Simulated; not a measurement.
# TaS2 (P6_3/mmc): further runs

The runs below take TaS2 through single point, equation of state, with BLYP.

Program: an electronic-structure code. These are calculated values, not measurements. Logs are shortened: lines on timing, memory, paths and dates and some standing lists are left out, and cuts for length are marked.

## (1) Starting point

Symmetry: P6_3/mmc, No. 194, hexagonal system. Conventional cell: a = 3.339 Å, b = 3.339 Å, c = 12.551 Å, α = 90.00°, β = 90.00°, γ = 120.00°. Ta (site symmetry -6m2) has 6 S at 2.47 Å as nearest neighbours. S (site symmetry 3m) is surrounded by 3 Ta at 2.47 Å.

The cell is a database's computed one.

## (2) Single point, BLYP, 18.98 Å³/atom (volume scaled by 0.94)

input.yaml reads:

```yaml
crystal:
  lattice:
    - [3.2703680265, 0.0, 0.0]
    - [-1.6351840132, 2.8322217906, 0.0]
    - [0.0, 0.0, 12.2948572403]
  atoms:
    - { symbol: Ta, position: [0.0, 0.0, 0.75] }
    - { symbol: Ta, position: [0.0, 0.0, 0.25] }
    - { symbol: S, position: [0.3333333333, 0.6666666667, 0.37346722] }
    - { symbol: S, position: [0.6666666667, 0.3333333333, 0.87346722] }
    - { symbol: S, position: [0.6666666667, 0.3333333333, 0.62653278] }
    - { symbol: S, position: [0.3333333333, 0.6666666667, 0.12653278] }
hamiltonian:
  xc: blyp
  pseudopotentials: { kind: paw }
kpoints:
  mp_grid: { grid: [9, 9, 3] }
scf:
  occupations: { method: fermi_dirac, width: 0.05 }
output:
  forces: true
  stress: true
  eigenvalues: true
```

Potentials or basis: built-in PAW.

Command:

```sh
$ dft run input.yaml --threads 2 --pin off --max-ram 5120MiB --backend cpu --events-out ev --progress --plain --runs-dir out
```

The log of the run:

```text
Warning: RAYON_NUM_THREADS=2 ignored (pool sized by the plan → 2); use --threads N
Engine: dft, aarch64-unknown-linux-gnu
Pseudopotentials: kind: paw
Pseudopotential: Ta, paw, valence charge 13, recommended cutoff 420 eV (normal), Ta.paw
Pseudopotential: S, paw, valence charge 6, recommended cutoff 420 eV (normal), S.paw
Functional definition: BLYP
  parameter beta = 0.0042
  parameter a = 0.04918
  parameter b = 0.132
  parameter c = 0.2533
  parameter d = 0.349
  exchange = b88_x(beta = beta)
  correlation = lyp_c(a = a, b = b, c = c, d = d)
Crystal: 6 atoms, lattice volume = 113.880 Å³
Basis set: ecut = 420 eV, 2297 PW (Γ), exchange–correlation on 48×48×180 points (8 copies of the dense FFT grid, shifted against one another)
Bands: 31, of which v1, the nominal top of the filled ones, is band 25 counted from 1 (24 counted from 0)
Symmetry: 24 space group operations
Space group: P63/mmc (ITA 194), of the structure as read, at distance tolerance 4.8e-5 Å
k-points: 24 of 243
Non-local potential: Ta, projectors of the file, l = 0: 3, l = 1: 2, l = 2: 2, l = 3: 1
Non-local potential: S, projectors of the file, l = 0: 2, l = 1: 2, l = 2: 2
PAW form: soft (Blöchl's): semilocal exchange-correlation on the pseudo side does not see the compensation charge
PAW frozen core: Ta, regenerated for the run's functional, and the local potential with it (the file was generated under x = pbe(κ = 0.804, μ = 0.2195149727645171), c = pbe(β = 0.06672455060314922))
PAW frozen core: S, regenerated for the run's functional, and the local potential with it (the file was generated under x = pbe(κ = 0.804, μ = 0.2195149727645171), c = pbe(β = 0.06672455060314922))
PAW one-centre angular grid: Ta, 590 points (default); XC on 64 Gauss nodes
PAW one-centre angular grid: S, 110 points (default); XC on 64 Gauss nodes
Initial density: superposition of atomic densities (neutral atoms: chi_scale 0, normalization atom), corrected by the library's trained network
Initial wavefunctions: pseudopotential atomic-orbital guess
Functional: x = b88, c = lyp
SCF iter   1: F=—  HF=-23544.407526 eV  |F-HF|=—  |Δ(HF+E_count)|=         —  Δρ=1.04e-2  dr2=1.77e-1  ethr=1.77e-3  ⟨swp⟩=6.0  Hψ=3400  notcnv=0
preconditioner: auto → LDOS  [metal: Δε(μ)=0.101 eV  Ē_g=8.539 eV  σ=0.050 eV  W_gap=0.39  n_scr=26 (ndim 8)  ℏωp=20.3 eV  f_vac=0.016  D(μ)=4.12/eV (n_scr^D=40)  β→1.0]
SCF iter   2: F=—  HF=-23544.371911 eV  |F-HF|=—  |Δ(HF+E_count)|=   3.56e-2  Δρ=4.55e-3  dr2=2.26e-2  ethr=3.54e-4  ⟨swp⟩=2.1  Hψ=1461  notcnv=0  defer=23
SCF iter   3: F=—  HF=-23544.366743 eV  |F-HF|=—  |Δ(HF+E_count)|=   5.17e-3  Δρ=9.25e-4  dr2=1.12e-3  ethr=4.52e-5  ⟨swp⟩=2.0  Hψ=1127  notcnv=0  defer=23
SCF iter   4: F=—  HF=-23544.367240 eV  |F-HF|=—  |Δ(HF+E_count)|=   4.97e-4  Δρ=4.17e-4  dr2=4.10e-4  ethr=2.25e-6  ⟨swp⟩=2.0  Hψ=1127  notcnv=0  defer=23
SCF iter   5: F=—  HF=-23544.367276 eV  |F-HF|=—  |Δ(HF+E_count)|=   3.58e-5  Δρ=1.35e-4  dr2=1.50e-5  ethr=8.21e-7  ⟨swp⟩=2.0  Hψ=1031  notcnv=0  defer=23
SCF iter   6: F=—  HF=-23544.367258 eV  |F-HF|=—  |Δ(HF+E_count)|=   1.74e-5  Δρ=3.39e-5  dr2=8.08e-7  ethr=3.00e-8  ⟨swp⟩=2.1  Hψ=1198  notcnv=0  defer=23
SCF iter   7: F=-23544.367261 eV  HF=-23544.367261 eV  |F-HF|=7.31e-8  |Δ(HF+E_count)|=   2.40e-6  Δρ=6.60e-6  dr2=3.91e-8  ethr=2.00e-10  ⟨swp⟩=10.2  Hψ=3681  notcnv=0
SCF 1 converged in 7 iterations: F = -23544.367261 eV  dr2 = 3.91e-8
SCF converged after 7 iterations
Free energy (F): -23544.367261 eV
Harris-Foulkes:  -23544.367261 eV  (|F-HF|=7.31e-8)
Internal energy: -23544.332693 eV  (E = F + TS)
E sigma→0 (E₀):  -23544.349977 eV
Entropy (-TS):   -0.034567 eV (-5.761 meV/atom)
Fermi energy:    10.256831 eV
--- Per-component energies (eV) ---
  E_band       = -351.171323
  E_kinetic    = 1177.230264
  E_local      = -3051.690833  (includes V_loc(G=0)·N_el)
  E_nonlocal   = 146.701757
  E_hartree    = 1186.882595
  E_xc         = -820.529069
  E_vxc        = -748.737237  (∫ρ·V_xc dr)
  E_paw        = -19273.151693  (= ΣΔE_a)
  E_vpaw       = -248.433300  (= ΣTr[D̂ρ^β])
  E_aug_tail   = 0.000344  (compensation charges beyond the density's cutoff)
  E_ewald      = -2910.316554
  E_core_change = 0.540497  (= ΣΔE_core)
  E_smearing   = -0.034567  (= −TS)
  E_closure    = 0.000000  (closes the sum)
  Σ components = -23544.367261   (vs F -23544.367261, Δ=0.00e0)
--- Forces (eV/Å), atoms counted from 1 ---
  atom   1  Ta     0.00000000    -0.00000000    -0.00000000
  atom   2  Ta    -0.00000000     0.00000000     0.00000000
  atom   3  S      0.00000000     0.00000000     1.55882561
  atom   4  S      0.00000000    -0.00000000     1.55882561
  atom   5  S     -0.00000000    -0.00000000    -1.55882561
  atom   6  S     -0.00000000     0.00000000    -1.55882561
  max |Σ_I F_I| component: 2.22e-16 eV/Å
--- Stress (GPa, compression-positive) ---
       16.791968       0.000000       0.000000
        0.000000      16.791968      -0.000000
        0.000000      -0.000000      16.469248
  P = ⅓ Tr σ = 16.6844 GPa (166.844 kbar)
--- Band table (eV; the first three rows and the last of 24) ---
  k-point 0: bands = ["-57.5701", "-57.5701", "-24.1574", "-24.1573", "-24.0092", "-24.0092", "-24.0092", "-24.0092", "-4.2029", "-4.0164", "-2.5503", "-2.1856", "4.0146", "4.9950", "7.5906", "7.5906", "7.6147", "7.6147", "7.7903", "8.8138", "8.8138", "8.8354", "8.8354", "9.8537", "10.9672", "12.0285", "13.5868", "13.5868", "13.7362", "13.7362", "13.8031"]
  k-point 1: bands = ["-57.5701", "-57.5701", "-24.1574", "-24.1573", "-24.0092", "-24.0092", "-24.0091", "-24.0091", "-4.1619", "-4.0695", "-2.4547", "-2.2734", "4.2169", "4.6920", "7.5965", "7.5965", "7.6085", "7.6085", "8.2561", "8.8193", "8.8193", "8.8302", "8.8302", "9.1987", "11.4195", "11.8757", "13.6093", "13.6093", "13.6733", "13.6733", "13.8501"]
  k-point 2: bands = ["-57.5680", "-57.5680", "-24.1486", "-24.1485", "-24.0543", "-24.0542", "-24.0194", "-24.0194", "-4.0168", "-3.8314", "-2.4934", "-2.1496", "4.2330", "5.2062", "7.0982", "7.1383", "7.4223", "7.7573", "7.7907", "8.2757", "8.5178", "8.5676", "8.8841", "9.9339", "10.8853", "11.5430", "13.4443", "13.6084", "13.6425", "13.7205", "13.8016"]
  k-point 23: bands = ["-57.5495", "-57.5495", "-24.2935", "-24.2935", "-24.2452", "-24.2452", "-24.0724", "-24.0724", "-1.9842", "-1.9842", "-1.8057", "-1.8057", "4.9855", "4.9855", "5.3546", "5.4654", "6.2024", "6.2024", "6.7257", "6.7257", "7.3948", "7.6025", "8.4336", "8.4336", "10.9673", "10.9673", "12.6918", "12.7083", "14.5238", "14.5238", "15.5305"]
```

Run time: 2.7 s. Hardware: 2 threads of Arm Neoverse V1, shared host; peak memory 0.4 GiB.

What came out:

```yaml
Free_energy: -23544.3673 eV
Pressure: 16.7 GPa
Largest_force: 1.559 eV/Å
Band_gap_on_the_k_mesh: none (metal or under the smearing width)
```

Caveat: this functional lacks dispersion, which binds the layers, so the pressure and a relaxed spacing across them are unreliable; the PAW data sets come from PBE, with cores solved anew for the run's functional, which leaves a small shift of forces and pressure; forces of over 1 eV/Å show positions far from the minimum, so gaps and moduli don't describe the material at rest.

## (3) Single point, BLYP, 19.38 Å³/atom (volume scaled by 0.96)

input.yaml: that of step 2 with these lines changed.

```diff
@@ -2,5 +2,5 @@
   lattice:
-    - [3.2703680265, 0.0, 0.0]
-    - [-1.6351840132, 2.8322217906, 0.0]
-    - [0.0, 0.0, 12.2948572403]
+    - [3.293399546, 0.0, 0.0]
+    - [-1.646699773, 2.8521676717, 0.0]
+    - [0.0, 0.0, 12.3814435947]
   atoms:
```

Potentials or basis: built-in PAW.

Command:

```sh
$ dft run input.yaml --threads 2 --pin off --max-ram 5120MiB --backend cpu --events-out ev --progress --plain --runs-dir out
```

Wall time 2.8 s (2 threads of Arm Neoverse V1, shared host); peak memory 0.4 GiB.

Results (log left out):

```
Free energy            : -23544.5921 eV
Pressure               : 13.1 GPa
Largest force          : 1.183 eV/Å
Band gap on the k mesh : none (metal or under the smearing width)
```

Caveat: this functional lacks dispersion, which binds the layers, so the pressure and a relaxed spacing across them are unreliable; the PAW data sets come from PBE, with cores solved anew for the run's functional, which leaves a small shift of forces and pressure; forces of over 1 eV/Å show positions far from the minimum, so gaps and moduli don't describe the material at rest.

## (4) Single point, BLYP, 19.79 Å³/atom (volume scaled by 0.98)

input.yaml: that of step 3 with these lines changed.

```diff
@@ -2,5 +2,5 @@
   lattice:
-    - [3.293399546, 0.0, 0.0]
-    - [-1.646699773, 2.8521676717, 0.0]
-    - [0.0, 0.0, 12.3814435947]
+    - [3.3161133641, 0.0, 0.0]
+    - [-1.6580566821, 2.8718384152, 0.0]
+    - [0.0, 0.0, 12.4668355593]
   atoms:
@@ -23 +23,5 @@
   eigenvalues: true
+  write_density: true
+  write_potential: true
+  elf: true
+  volumetric_format: npy
```

Command:

```sh
$ dft run input.yaml --threads 2 --pin off --max-ram 5120MiB --backend cpu --events-out ev --progress --plain --runs-dir out
```

It took 3.6 s on 2 threads of Arm Neoverse V1, shared host; peak memory 0.41 GiB.

Results (log left out):

```yaml
Free_energy: -23544.7654 eV
Pressure: 9.9 GPa
Largest_force: 0.834 eV/Å
Band_gap_on_the_k_mesh: none (metal or under the smearing width)
```

Caveat: this functional lacks dispersion, which binds the layers, so the pressure and a relaxed spacing across them are unreliable; the PAW data sets come from PBE, with cores solved anew for the run's functional, which leaves a small shift of forces and pressure.

## (5) Single point, BLYP, 20.19 Å³/atom

input.yaml: that of step 4 with these lines changed.

```diff
@@ -2,5 +2,5 @@
   lattice:
-    - [3.3161133641, 0.0, 0.0]
-    - [-1.6580566821, 2.8718384152, 0.0]
-    - [0.0, 0.0, 12.4668355593]
+    - [3.3385202152, 0.0, 0.0]
+    - [-1.6692601076, 2.8912433174, 0.0]
+    - [0.0, 0.0, 12.55107349]
   atoms:
@@ -23,5 +23 @@
   eigenvalues: true
-  write_density: true
-  write_potential: true
-  elf: true
-  volumetric_format: npy
```

Command:

```sh
$ dft run input.yaml --threads 2 --pin off --max-ram 5120MiB --backend cpu --events-out ev --progress --plain --runs-dir out
```

Run time: 2.8 s. Hardware: 2 threads of Arm Neoverse V1, shared host; peak memory 0.4 GiB.

It converged, with:

```yaml
Free_energy: -23544.8922 eV
Pressure: 6.9 GPa
Largest_force: 0.511 eV/Å
Band_gap_on_the_k_mesh: none (metal or under the smearing width)
```

Caveat: this functional lacks dispersion, which binds the layers, so the pressure and a relaxed spacing across them are unreliable; the PAW data sets come from PBE, with cores solved anew for the run's functional, which leaves a small shift of forces and pressure.

## (6) Single point, BLYP, 20.60 Å³/atom (volume scaled by 1.02)

input.yaml: that of step 5 with these lines changed.

```diff
@@ -2,5 +2,5 @@
   lattice:
-    - [3.3385202152, 0.0, 0.0]
-    - [-1.6692601076, 2.8912433174, 0.0]
-    - [0.0, 0.0, 12.55107349]
+    - [3.3606302649, 0.0, 0.0]
+    - [-1.6803151325, 2.9103911822, 0.0]
+    - [0.0, 0.0, 12.6341956044]
   atoms:
```

Potentials or basis: built-in PAW.

Command:

```sh
$ dft run input.yaml --threads 2 --pin off --max-ram 5120MiB --backend cpu --events-out ev --progress --plain --runs-dir out
```

It took 2.8 s on 2 threads of Arm Neoverse V1, shared host; peak memory 0.41 GiB.

The run converged. Its results:

* Free energy: -23544.9769 eV
* Pressure: 4.3 GPa
* Largest force: 0.211 eV/Å
* Band gap on the k mesh: none (metal or under the smearing width)

Caveat: this functional lacks dispersion, which binds the layers, so the pressure and a relaxed spacing across them are unreliable; the PAW data sets come from PBE, with cores solved anew for the run's functional, which leaves a small shift of forces and pressure.

## (7) Single point, BLYP, 21.00 Å³/atom (volume scaled by 1.04)

input.yaml: that of step 6 with these lines changed.

```diff
@@ -2,5 +2,5 @@
   lattice:
-    - [3.3606302649, 0.0, 0.0]
-    - [-1.6803151325, 2.9103911822, 0.0]
-    - [0.0, 0.0, 12.6341956044]
+    - [3.3824531509, 0.0, 0.0]
+    - [-1.6912265754, 2.9292903558, 0.0]
+    - [0.0, 0.0, 12.7162381344]
   atoms:
```

Command:

```sh
$ dft run input.yaml --threads 2 --pin off --max-ram 5120MiB --backend cpu --events-out ev --progress --plain --runs-dir out
```

It took 2.8 s on 2 threads of Arm Neoverse V1, shared host; peak memory 0.41 GiB.

The run converged. Its results:

- Free energy: -23545.0236 eV
- Pressure: 1.9 GPa
- Largest force: 0.068 eV/Å
- Band gap on the k mesh: none (metal or under the smearing width)

Caveat: this functional lacks dispersion, which binds the layers, so the pressure and a relaxed spacing across them are unreliable; the PAW data sets come from PBE, with cores solved anew for the run's functional, which leaves a small shift of forces and pressure.

## (8) Single point, BLYP, 21.40 Å³/atom (volume scaled by 1.06)

input.yaml: that of step 7 with these lines changed.

```diff
@@ -2,5 +2,5 @@
   lattice:
-    - [3.3824531509, 0.0, 0.0]
-    - [-1.6912265754, 2.9292903558, 0.0]
-    - [0.0, 0.0, 12.7162381344]
+    - [3.4039980193, 0.0, 0.0]
+    - [-1.7019990097, 2.9479487592, 0.0]
+    - [0.0, 0.0, 12.7972354656]
   atoms:
```

Command:

```sh
$ dft run input.yaml --threads 2 --pin off --max-ram 5120MiB --backend cpu --events-out ev --progress --plain --runs-dir out
```

Wall time 2.8 s (2 threads of Arm Neoverse V1, shared host); peak memory 0.41 GiB.

Results (log left out):

* Free energy: -23545.0359 eV
* Pressure: -0.3 GPa
* Largest force: 0.326 eV/Å
* Band gap on the k mesh: none (metal or under the smearing width)

Caveat: this functional lacks dispersion, which binds the layers, so the pressure and a relaxed spacing across them are unreliable; the PAW data sets come from PBE, with cores solved anew for the run's functional, which leaves a small shift of forces and pressure.

## (9) Equation of state, BLYP

Potentials or basis: built-in PAW.

This step only gathers the single runs of the series.

What came out:

```yaml
Equilibrium_volume: "21.35 Å³/atom (rough: see the caveat)"
Bulk_modulus_at_fixed_shape_and_positions: 110 GPa (rough)
```

Energy against volume, from the lowest point:
| volume (Å³/atom) | energy (meV/atom) |
| --- | --- |
| 18.980 | 111.43 |
| 19.384 | 73.97 |
| 19.788 | 45.08 |
| 20.191 | 23.94 |
| 20.595 | 9.82 |
| 20.999 | 2.04 |
| 21.403 | 0.00 |

Caveat: the potentials were made for another functional, which shifts forces and pressure; the minimum lies near or beyond the end of the volumes run; the cell was scaled at fixed shape and fractional positions, which overstates the stiffness of a crystal with free parameters, most of all of layers and chains; this functional lacks dispersion, which binds the layers, so the pressure and a relaxed spacing across them are unreliable. The run has no spin-orbit coupling, so splittings on Ta are missing.
